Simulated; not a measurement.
# MgTe: the effect of functional

Crystal: MgTe.

```
CELL_PARAMETERS angstrom
4.21429 0.00000 0.00000
-2.10715 3.64969 0.00000
0.00000 0.00000 6.86211
ATOMIC_POSITIONS crystal
Te 0.66667 0.33333 0.75000
Te 0.33333 0.66667 0.25000
Mg 0.00000 0.00000 0.00000
Mg 0.00000 0.00000 0.50000
```

The cell comes from a database or a generator and needn't be the stable form of this composition.

Alike in all runs:

```yaml
Program: an electronic-structure code
Task: band structure
Potentials_or_basis: built-in PAW
Cutoff: "420 eV (not typed: the program's choice for these potentials)"
k_mesh: 7 × 7 × 4
Occupations: fermi-dirac, width 0.05 eV
Spin: no spin polarisation
```

```tsv
functional	gap on the mesh (eV)	pressure (GPa)
LDA	0.98	-2.6
PBE	?	?
PBEsol	1.05	-1.1
```

Q: What does the run with functional PBE give?

A: gap on the mesh 1.07 eV; pressure 0.5 GPa.

Caveats: the k mesh misses the band edges, so the gap on the mesh is wider than the one along the path; spin-orbit coupling is left out, which moves the levels of the heavy elements; the PAW data sets come from PBE, with cores solved anew for the run's functional, which leaves a small shift of forces and pressure (some runs).

Wall times with 4 atoms in the input: PBEsol band structure, 11 s; PBE band structure, 11 s; LDA band structure, 16 s. They ran on one thread of Intel Xeon at 2.3 GHz. This isn't a like-for-like benchmark. The hosts were shared, so the times are rough. The program was a development build.
